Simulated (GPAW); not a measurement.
# Ni (Fm-3m) in GPAW: further runs

Aim: see how the results for Ni move with the level of theory and the settings. Levels: r2SCAN, PBEsol, PBE, SOGGA. Tasks: equation of state, band structure.

Program: GPAW 26.7.0. These are calculated values, not measurements. Logs are shortened: lines on timing, memory, paths and dates and some standing lists are left out, and cuts for length are marked. The log counts tension as positive stress, the text compression.

### Step 1. Starting point

Symmetry: Fm-3m, No. 225, cubic system. Conventional cell: a = 3.475 Å, b = 3.475 Å, c = 3.475 Å, α = 90.00°, β = 90.00°, γ = 90.00°. Ni (site symmetry m-3m) has 12 Ni at 2.46 Å as nearest neighbours.

### Step 2. Equation of state, r2SCAN, collinear spin, ferromagnetic start

run.py

```python
from ase.eos import EquationOfState
from ase.io import Trajectory, read
from ase.units import GPa
from gpaw import GPAW, PW

atoms = read('Ni.xyz')
atoms.set_initial_magnetic_moments([1.0])

traj = Trajectory('eos.traj', 'w')
volumes, energies = [], []
for x in [0.94, 0.96, 0.98, 1.0, 1.02, 1.04, 1.06]:
    a = atoms.copy()
    a.set_cell(atoms.cell * x**(1 / 3), scale_atoms=True)
    calc = GPAW(mode=PW(600),
                xc='MGGA_X_R2SCAN+MGGA_C_R2SCAN',
                kpts={'size': (11, 11, 11), 'gamma': True},
                occupations={'name': 'fermi-dirac', 'width': 0.05},
                nbands=17,
                convergence={'density': 1e-05, 'energy': 1e-05},
                maxiter=150,
                txt=f'eos-{x:.2f}.txt')
    a.calc = calc
    energies.append(a.get_potential_energy(force_consistent=True))
    volumes.append(a.get_volume())
    p = -a.get_stress()[:3].mean() / GPa
    calc.write(f'eos-{x:.2f}.gpw')
    traj.write(a)
    print(f'{x:.2f} {volumes[-1]:10.4f} A^3 {energies[-1]:14.6f} eV {p:9.3f} GPa', flush=True)

v0, e0, B = EquationOfState(volumes, energies, eos='birchmurnaghan').fit()
print(f'V0 = {v0:.4f} A^3, E0 = {e0:.6f} eV, B0 = {B / GPa:.2f} GPa')
```

Ni.xyz

```xyz
1
Lattice="0.0000000000 1.7375729330 1.7375729330 1.7375729330 0.0000000000 1.7375729330 1.7375729330 1.7375729330 0.0000000000" Properties=species:S:1:pos:R:3 pbc="T T T"
Ni     0.0000000000      0.0000000000      0.0000000000
```

Potentials or basis: GPAW PAW data sets (gpaw-data 1.2.1), pw.

The run is started by

```sh
$ OMP_NUM_THREADS=1 python run.py
```

Log:

```text
__  _  _
 | _ |_)|_||  |
 |__||  | ||/\| - 26.7.0

Input parameters:
  mode=PW(ecut=600.0),
  convergence={'density': 1e-05, 'energy': 1e-05},
  kpts=MonkhorstPack(size=(11, 11, 11), gamma=True),
  maxiter=150,
  nbands=17,
  occupations=Occupations(name='fermi-dirac', width=0.05),
  xc=XC(name='MGGA_X_R2SCAN+MGGA_C_R2SCAN')

Diagonalizing LCAO Hamiltonian
Converting LCAO to pw mode

       Ni

Atoms  # Å, Bohr magnetons
|   | symbol |        x |        y |        z |    initial magnetic moments |
|---|--------|----------|----------|----------|-----------------------------|
| 0 |     Ni | 0.000000 | 0.000000 | 0.000000 | ( 0.0000,  0.0000,  1.0000) |

Unit cell  # Å
| periodic |        x |        y |        z |  lengths |    angles |
|----------|----------|----------|----------|----------|-----------|
|      yes | 0.000000 | 1.725911 | 1.725911 | 2.440807 | 60.000000 |
|      yes | 1.725911 | 0.000000 | 1.725911 | 2.440807 | 60.000000 |
|      yes | 1.725911 | 1.725911 | 0.000000 | 2.440807 | 60.000000 |

Number of symmetries: 48
Symmetry operations  # r_c * U_cc + t_c -> r_c
|    | kind |            matrix            |
|----|------|------------------------------|
|  0 |  σ   |  1, 0, 0,  1, 0,-1,  1,-1, 0 |
|  1 |  C2  |  1, 0, 0,  1,-1, 0,  1, 0,-1 |
|  2 |  E   |  1, 0, 0,  0, 1, 0,  0, 0, 1 |
|  3 |  σ   |  1, 0, 0,  0, 0, 1,  0, 1, 0 |
|  4 |  C4  |  1, 0,-1,  1, 0, 0,  1,-1, 0 |
|  5 |  S6  |  1, 0,-1,  1,-1, 0,  1, 0, 0 |
|  6 |  σ   |  1, 0,-1,  0, 1,-1,  0, 0,-1 |
|  7 |  C3  |  1, 0,-1,  0, 0,-1,  0, 1,-1 |
|  8 |  S6  |  1,-1, 0,  1, 0, 0,  1, 0,-1 |
|  9 |  C4  |  1,-1, 0,  1, 0,-1,  1, 0, 0 |
| 10 |  C3  |  1,-1, 0,  0,-1, 1,  0,-1, 0 |
| 11 |  σ   |  1,-1, 0,  0,-1, 0,  0,-1, 1 |
| 12 |  σ   |  0, 1, 0,  1, 0, 0,  0, 0, 1 |
| 13 |  C4  |  0, 1, 0,  0, 1,-1, -1, 1, 0 |
| 14 |  C3  |  0, 1, 0,  0, 0, 1,  1, 0, 0 |
| 15 |  S6  |  0, 1, 0, -1, 1, 0,  0, 1,-1 |
| 16 |  C2  |  0, 1,-1,  1, 0,-1,  0, 0,-1 |
| 17 |  σ   |  0, 1,-1,  0, 1, 0, -1, 1, 0 |
| 18 |  S4  |  0, 1,-1,  0, 0,-1,  1, 0,-1 |
| 19 |  C4  |  0, 1,-1, -1, 1, 0,  0, 1, 0 |
| 20 |  C3  |  0, 0, 1,  1, 0, 0,  0, 1, 0 |
| 21 |  σ   |  0, 0, 1,  0, 1, 0,  1, 0, 0 |
| 22 |  S6  |  0, 0, 1,  0,-1, 1, -1, 0, 1 |
| 23 |  C4  |  0, 0, 1, -1, 0, 1,  0,-1, 1 |
| 24 |  S4  |  0, 0,-1,  1, 0,-1,  0, 1,-1 |
| 25 |  C3  |  0, 0,-1,  0, 1,-1,  1, 0,-1 |
| 26 |  C2  |  0, 0,-1,  0,-1, 0, -1, 0, 0 |
| 27 |  S6  |  0, 0,-1, -1, 0, 0,  0,-1, 0 |
| 28 |  S4  |  0,-1, 1,  1,-1, 0,  0,-1, 0 |
| 29 |  C4  |  0,-1, 1,  0, 0, 1, -1, 0, 1 |
| 30 |  C2  |  0,-1, 1,  0,-1, 0,  1,-1, 0 |
| 31 |  σ   |  0,-1, 1, -1, 0, 1,  0, 0, 1 |
| 32 |  C3  |  0,-1, 0,  1,-1, 0,  0,-1, 1 |
| 33 |  S6  |  0,-1, 0,  0, 0,-1, -1, 0, 0 |
| 34 |  S4  |  0,-1, 0,  0,-1, 1,  1,-1, 0 |
| 35 |  C2  |  0,-1, 0, -1, 0, 0,  0, 0,-1 |
| 36 |  C2  | -1, 1, 0,  0, 1, 0,  0, 1,-1 |
| 37 |  S6  | -1, 1, 0,  0, 1,-1,  0, 1, 0 |
| 38 |  S4  | -1, 1, 0, -1, 0, 1, -1, 0, 0 |
| 39 |  C3  | -1, 1, 0, -1, 0, 0, -1, 0, 1 |
| 40 |  S6  | -1, 0, 1,  0, 0, 1,  0,-1, 1 |
| 41 |  C2  | -1, 0, 1,  0,-1, 1,  0, 0, 1 |
| 42 |  C3  | -1, 0, 1, -1, 1, 0, -1, 0, 0 |
| 43 |  S4  | -1, 0, 1, -1, 0, 0, -1, 1, 0 |
| 44 |  C2  | -1, 0, 0,  0, 0,-1,  0,-1, 0 |
| 45 |  i   | -1, 0, 0,  0,-1, 0,  0, 0,-1 |
| 46 |  σ   | -1, 0, 0, -1, 1, 0, -1, 0, 1 |
| 47 |  C2  | -1, 0, 0, -1, 0, 1, -1, 1, 0 |

BZ-sampling:
  Number of BZ points: 1331
  Number of IBZ points: 56

  Monkhorst-Pack size: [11, 11, 11]
  Monkhorst-Pack shift: [0, 0, 0]

K-points  # in reciprocal-cell coordinates
|     |                                coordinates |     weight |
|-----|--------------------------------------------|------------|
|   0 | (  0.00000000,   0.00000000,   0.00000000) | 0.00075131 |
|   1 | (  0.09090909,   0.09090909,   0.00000000) | 0.00450789 |
|   2 | (  0.09090909,   0.09090909,   0.09090909) | 0.00601052 |
|   3 | (  0.18181818,   0.09090909,   0.09090909) | 0.00901578 |
|   4 | (  0.18181818,   0.18181818,   0.00000000) | 0.00450789 |
|   5 | (  0.18181818,   0.18181818,   0.09090909) | 0.01803156 |
|   6 | (  0.18181818,   0.18181818,   0.18181818) | 0.00601052 |
|   7 | (  0.27272727,   0.18181818,   0.09090909) | 0.01803156 |
|   8 | (  0.27272727,   0.18181818,   0.18181818) | 0.01803156 |
|   9 | (  0.27272727,   0.27272727,   0.00000000) | 0.00450789 |
| ... |                                            |            |
|  55 | (  0.45454545,   0.45454545,   0.45454545) | 0.00601052 |

Plane wave coefficients: 350
Cutoff: 600.0 eV

Spin-components: 2 (collinear spins)
Bands:           17
Projectors:      6
Spin-degeneracy: 1
Datatype:        complex128

Parallelization:
  kpt:    1
  domain: 1
  band:   1

Density:
  Valence electrons: 16.0
  Components: 2
  Grid points: [14 14 14]
  Charge: 0.0  # |e|

Potential:
  Grid points: [14 14 14]

species:
  Ni:
    name:    Nickel
    Z:       28.0
    valence: 16
    core:    12
    charge:  0.0  # [|e|]
    compensation charges:
      type: gauss
      rc: 0.36  # [Å]
      lmax: 2
    cutoffs:
      filter: 2.14  # [Å]
      core: 1.98  # [Å]
    projectors
    | kind |    occ | energy [eV] | rcut [Å] |
    |------|--------|-------------|----------|
    |   4s |  2.000 |      -5.642 |    1.164 |
    |   3p |  6.000 |     -71.394 |    1.207 |
    |   4p |  0.000 |      -1.226 |    1.207 |
    |   3d |  8.000 |      -8.875 |    1.138 |
    |    s |        |      21.570 |    1.164 |
    |    d |        |      18.337 |    1.138 |

    Using partial waves for Ni as LCAO basis

Reference energy: -41367.998447  # eV

eigensolver:
  PPCG
  Converge bands: occupied
  niter=2

density mixing:
  MSR1-Mixer
  Pratt-step length: 0.05
  Maximum mixing coefficient: 0.75
  Old densities: 10
  SVD Regularization: 0.005
  Good broyden scale: 1.0
  Trust region scale: 1.0
  Backstep threshold: 4.0
  History deletion threshold: 6.0
  Fourier metric: weight=20.0, sigma=0.015

occupation numbers:
  Fermi-Dirac:
    width: 0.0500  # eV

poisson solver:
  ecut: 4800.0  # eV

xc functional:
  name: MGGA_X_R2SCAN+MGGA_C_R2SCAN with 2 nearest neighbor stencil

convergence criteria:
- Maximum integral of absolute [dens]ity change: 1e-05 electrons / valence electron
- Maximum [total energy] change in last 3 cyles: 1e-05 eV / valence electron
- Maximum integral of absolute [eigenst]ate change: 4e-08 eV^2 / valence electron
maximum number of iterations: 150

SCF iterations
|iter     | |      energy | eigst |  dens |  magmom |
|---------|-|-------------|-------|-------|---------|
|iter:   1| |  -13.857201 | -0.06 |       |  +1.0009|
|iter:   2| |  -12.652025 | -1.84 | -1.67 |  +0.9920|
|iter:   3| |  -14.149397 | -0.87 | -1.52 |  -0.6426|
|iter:   4| |  -12.548729 | -0.86 | -0.54 |  +0.7635|
|iter:   5| |  -12.784215 | -2.82 | -1.95 |  +0.7989|
|iter:   6| |  -12.780758 | -4.92 | -1.85 |  +0.8048|
|iter:   7| |  -12.781311 | -6.09 | -1.86 |  +0.7971|
|iter:   8| |  -12.786265 | -3.92 | -1.88 |  +0.7069|
|iter:   9| |  -12.787922 | -3.54 | -2.13 |  +0.6195|
|iter:  10| |  -12.791486 | -4.45 | -2.15 |  +0.6337|
|iter:  11| |  -12.794519 | -4.91 | -2.10 |  +0.6034|
|iter:  12| |  -12.799322 | -4.81 | -1.99 |  +0.5940|
|iter:  13| |  -12.799208 | -5.18 | -1.88 |  +0.5919|
|iter:  14| |  -12.789270 | -4.11 | -1.88 |  +0.6503|
|iter:  15| |  -12.790001 | -4.06 | -2.44 |  +0.6718|
|iter:  16| |  -12.790813 | -4.74 | -2.61 |  +0.6825|
|iter:  17| |  -12.791379 | -5.54 | -2.94 |  +0.6870|
|iter:  18| |  -12.792343 | -4.66 | -3.03 |  +0.7005|
|iter:  19| |  -12.792751 | -4.46 | -3.21 |  +0.7203|
|iter:  20| |  -12.792866 | -5.41 | -3.13 |  +0.7326|
|iter:  21| |  -12.792891c| -7.29 | -3.81 |  +0.7359|
|iter:  22| |  -12.792876c| -7.36 | -4.39 |  +0.7345|
|iter:  23| |  -12.792885c| -7.89c| -4.61 |  +0.7356|
|iter:  24| |  -12.792882c| -8.65c| -5.13c|  +0.7351|

Converged in 24 steps
Energy contributions relative to reference atoms: (reference = -41367.998447)

Energy contributions:
  Kinetic:          16.696068
  Coulomb:         -13.571765
  Zero:              0.069822
  External:          0.000000
  Xc:              -15.981031
  Entropy:          -0.011952
  Spinorbit:         0.000000
  ----------------------------
  Free energy:     -12.798858
  Extrapolated:    -12.792882

dipole moment: (-7.063478, -7.063478, -7.063478)  # |e|*Ang

Total magnetic moment: (0.000000, 0.000000, 0.735149)

Local magnetic moments
|        x |        y |        z |
|----------|----------|----------|
| 0.000000 | 0.000000 | 0.802447 |  # Ni   0

Fermi level: 9.344
Eigenvalues  # (at kpt = [0.000, 0.000, 0.000])
| band index |      eig [eV] | occ [0-1] |      eig [eV] | occ [0-1] |
|------------|---------------|-----------|---------------|-----------|
|          0 |       -57.380 |     1.000 |       -56.013 |     1.000 |
|          1 |       -57.380 |     1.000 |       -56.013 |     1.000 |
|          2 |       -57.380 |     1.000 |       -56.013 |     1.000 |
|          3 |        -0.722 |     1.000 |        -1.112 |     1.000 |
|          4 |         6.111 |     1.000 |         7.502 |     1.000 |
|          5 |         6.111 |     1.000 |         7.502 |     1.000 |
|          6 |         6.111 |     1.000 |         7.502 |     1.000 |
|          7 |         7.533 |     1.000 |         8.345 |     1.000 |
|          8 |         7.533 |     1.000 |         8.345 |     1.000 |
|          9 |        34.539 |     0.000 |        33.882 |     0.000 |
|         10 |        38.701 |     0.000 |        38.753 |     0.000 |
|         11 |        38.701 |     0.000 |        38.753 |     0.000 |
|         12 |        38.701 |     0.000 |        38.753 |     0.000 |
|         13 |        41.306 |     0.000 |        41.465 |     0.000 |
|         14 |        41.306 |     0.000 |        41.465 |     0.000 |
|         15 |        41.306 |     0.000 |        41.465 |     0.000 |
|         16 |        44.969 |     0.000 |        44.974 |     0.000 |

No gap
No difference between direct/indirect transitions

Stress tensor  # eV/Ang^3
|         x |         y |         z |
|-----------|-----------|-----------|
| -0.059031 | -0.000000 | -0.000000 |
| -0.000000 | -0.059031 |  0.000000 |
| -0.000000 |  0.000000 | -0.059031 |

# Writing to eos-0.98.gpw (mode='')
```

Wall time 6.1 min (1 thread of AMD EPYC 9R14 (Zen 4), shared host); peak memory 0.58 GiB.

Results:

```
Equilibrium volume : 10.73 Å³/atom (rough: see the caveat)
Bulk modulus       : 205 GPa (rough)
```

Energy against volume, from the lowest point:
```csv
volume (Å³/atom),energy (meV/atom)
9.862,51.14
10.072,28.38
10.282,12.73
10.492,3.42
10.702,0.00
10.912,1.84
11.122,8.56
```

Caveat: the PAW data sets were made with another functional, which shifts forces and pressure a little.

### Step 3. Band structure, PBEsol, collinear spin, ferromagnetic start

run.py

```python
from ase.dft.bandgap import bandgap
from ase.io import read, write
from ase.units import GPa
from gpaw import GPAW, PW, setup_paths

setup_paths.insert(0, '.')

atoms = read('Ni.cif')
atoms.set_initial_magnetic_moments([1.0])

calc = GPAW(mode=PW(600),
            xc='PBEsol',
            kpts={'size': (11, 11, 11), 'gamma': True},
            occupations={'name': 'fermi-dirac', 'width': 0.05},
            nbands=17,
            convergence={'density': 1e-05, 'energy': 1e-05},
            maxiter=150,
            txt='gpaw.txt')
atoms.calc = calc
energy = atoms.get_potential_energy()
forces = atoms.get_forces()
stress = atoms.get_stress()
calc.write('gs.gpw')
write('result.traj', atoms)
print(f'Energy: {energy:.6f} eV')
print('Forces (eV/A):')
print(forces.round(4))
print('Stress (GPa):', (stress / GPa).round(3))
print('Moments:', calc.get_magnetic_moments().round(3))
print('Fermi level:', round(calc.get_fermi_level(), 4), 'eV')
print(f'Gap: {bandgap(calc)[0]:.4f} eV, direct: {bandgap(calc, direct=True)[0]:.4f} eV')

path = atoms.cell.bandpath('GXWKGLUWLK,UX', npoints=100, eps=1e-4)
bs_calc = calc.fixed_density(kpts=path, symmetry='off', nbands=25,
                             convergence={'bands': 'CBM+6.0', 'eigenstates': 1e-6}, txt='bands.txt')
bs = bs_calc.band_structure()
bs.write('bs.json')
print(f'Gap on the path: {bandgap(bs_calc)[0]:.4f} eV')
```

Ni.cif

```cif
data_Ni
_cell_length_a 2.45729921
_cell_length_b 2.45729921
_cell_length_c 2.45729921
_cell_angle_alpha 60.00000000
_cell_angle_beta 60.00000000
_cell_angle_gamma 60.00000000
_space_group_name_H-M_alt 'P1'
_space_group_name_Hall 'P 1'
_space_group_IT_number 1
loop_
_space_group_symop_operation_xyz
'x,y,z'
loop_
_atom_site_label
_atom_site_type_symbol
_atom_site_symmetry_multiplicity
_atom_site_Wyckoff_symbol
_atom_site_fract_x
_atom_site_fract_y
_atom_site_fract_z
_atom_site_occupancy
Ni1 Ni 1 a 0.0000000000 0.0000000000 0.0000000000 1
```

Potentials or basis: PAW data sets generated in the run's folder for this functional, pw.

The run is started by

```sh
$ gpaw-setup -f PBEsol Ni
$ OMP_NUM_THREADS=1 python run.py
```

Run time: 19 s. Hardware: 1 thread of AMD EPYC 9R14 (Zen 4), shared host; peak memory 0.19 GiB.

It converged, with:

- Free energy: -7.9554 eV
- Pressure: 0.3 GPa
- Band gap along the path: none (metal or under the smearing width)
- Net moment: 0.58 μB per cell
- Site moments: Ni +0.61 μB

Levels at the corners of the path, in eV from the Fermi level:
Spin up:
```tsv
point	band 6	band 7	band 8	band 9	band 10
Γ	-2.55	-2.55	-1.29	-1.29	23.94
X	-0.51	-0.39	-0.39	2.23	9.56
W	-3.27	-1.38	-0.39	7.85	7.85
K	-2.25	-1.13	-0.67	5.79	7.41
Γ	-2.55	-2.55	-1.29	-1.29	23.94
L	-2.55	-0.61	-0.55	-0.55	5.95
U	-2.25	-1.13	-0.67	5.79	7.41
W	-3.27	-1.38	-0.39	7.85	7.85
L	-2.55	-0.61	-0.55	-0.55	5.95
K	-2.25	-1.13	-0.67	5.79	7.41
U	-2.25	-1.13	-0.67	5.79	7.41
X	-0.51	-0.39	-0.39	2.23	9.56
```
Spin down:
| point | band 5 | band 6 | band 7 | band 8 | band 9 | band 10 |
| --- | --- | --- | --- | --- | --- | --- |
| Γ | -1.87 | -1.87 | -1.87 | -0.71 | -0.71 | 23.79 |
| X | -3.89 | 0.10 | 0.40 | 0.40 | 2.21 | 9.82 |
| W | -2.72 | -2.72 | -0.83 | 0.40 | 8.04 | 8.04 |
| K | -3.47 | -1.70 | -0.55 | 0.10 | 6.01 | 7.60 |
| Γ | -1.87 | -1.87 | -1.87 | -0.71 | -0.71 | 23.79 |
| L | -1.97 | -1.97 | -0.65 | 0.16 | 0.16 | 6.36 |
| U | -3.47 | -1.70 | -0.55 | 0.10 | 6.01 | 7.60 |
| W | -2.72 | -2.72 | -0.83 | 0.40 | 8.04 | 8.04 |
| L | -1.97 | -1.97 | -0.65 | 0.16 | 0.16 | 6.36 |
| K | -3.47 | -1.70 | -0.55 | 0.10 | 6.01 | 7.60 |
| U | -3.47 | -1.70 | -0.55 | 0.10 | 6.01 | 7.60 |
| X | -3.89 | 0.10 | 0.40 | 0.40 | 2.21 | 9.82 |

Caveat: the stock nickel data set gives pressures a few GPa off other programs.

### Step 4. Band structure, PBE, collinear spin, ferromagnetic start

Changes to run.py since step 3:

```diff
@@ -1,9 +1,13 @@
 from ase.dft.bandgap import bandgap
-from ase.io import read, write
+from ase.io import write
+from ase.spacegroup import crystal
 from ase.units import GPa
-from gpaw import GPAW, PW, setup_paths
+from gpaw import GPAW, PW
 
-setup_paths.insert(0, '.')
-
-atoms = read('Ni.cif')
+# Ni 4a
+atoms = crystal(['Ni'],
+                basis=[[0.0, 0.0, 0.0]],
+                spacegroup=225, setting=1,  # Fm-3m
+                cellpar=[3.47514587, 3.47514587, 3.47514587, 90.0, 90.0, 90.0],
+                primitive_cell=True)
 atoms.set_initial_magnetic_moments([1.0])
@@ -11,3 +15,3 @@
 calc = GPAW(mode=PW(600),
-            xc='PBEsol',
+            xc='PBE',
             kpts={'size': (11, 11, 11), 'gamma': True},
@@ -32,3 +36,3 @@
 
-path = atoms.cell.bandpath('GXWKGLUWLK,UX', npoints=100, eps=1e-4)
+path = atoms.cell.bandpath('GXWKGLUWLK,UX', npoints=60, eps=1e-4)
 bs_calc = calc.fixed_density(kpts=path, symmetry='off', nbands=25,
```

Potentials or basis: GPAW PAW data sets (gpaw-data 1.2.1), pw.

The run is started by

```sh
$ OMP_NUM_THREADS=1 python run.py
```

Wall time 16 s (1 thread of AMD EPYC 9R14 (Zen 4), shared host); peak memory 0.17 GiB.

It converged, with:

```yaml
Free_energy: -7.2799 eV
Pressure: 10.2 GPa
Band_gap_along_the_path: none (metal or under the smearing width)
Net_moment: 0.58 μB per cell
Site_moments: Ni +0.61 μB
```

Levels at the corners of the path, in eV from the Fermi level:
Spin up:
```tsv
point	band 5	band 6	band 7	band 8	band 9	band 10
Γ	-2.56	-2.56	-2.56	-1.30	-1.30	23.94
X	-4.44	-0.52	-0.41	-0.41	2.27	9.57
W	-3.27	-3.27	-1.38	-0.41	7.88	7.88
K	-3.96	-2.25	-1.13	-0.69	5.81	7.43
Γ	-2.56	-2.56	-2.56	-1.30	-1.30	23.94
L	-2.55	-2.55	-0.58	-0.56	-0.56	5.96
U	-3.96	-2.25	-1.13	-0.69	5.81	7.43
W	-3.27	-3.27	-1.38	-0.41	7.88	7.88
L	-2.55	-2.55	-0.58	-0.56	-0.56	5.96
K	-3.96	-2.25	-1.13	-0.69	5.81	7.43
U	-3.96	-2.25	-1.13	-0.69	5.81	7.43
X	-4.44	-0.52	-0.41	-0.41	2.27	9.57
```
Spin down:
```tsv
point	band 4	band 5	band 6	band 7	band 8	band 9	band 10
Γ	-9.50	-1.85	-1.85	-1.85	-0.74	-0.74	23.75
X	-4.64	-3.87	0.07	0.42	0.42	2.22	9.82
W	-3.68	-2.71	-2.71	-0.85	0.42	8.06	8.06
K	-3.85	-3.46	-1.68	-0.58	0.12	6.02	7.61
Γ	-9.50	-1.85	-1.85	-1.85	-0.74	-0.74	23.75
L	-4.73	-1.97	-1.97	-0.65	0.16	0.16	6.38
U	-3.85	-3.46	-1.68	-0.58	0.12	6.02	7.61
W	-3.68	-2.71	-2.71	-0.85	0.42	8.06	8.06
L	-4.73	-1.97	-1.97	-0.65	0.16	0.16	6.38
K	-3.85	-3.46	-1.68	-0.58	0.12	6.02	7.61
U	-3.85	-3.46	-1.68	-0.58	0.12	6.02	7.61
X	-4.64	-3.87	0.07	0.42	0.42	2.22	9.82
```

Caveat: the stock nickel data set gives pressures a few GPa off other programs.

[end of part 1 of 2]
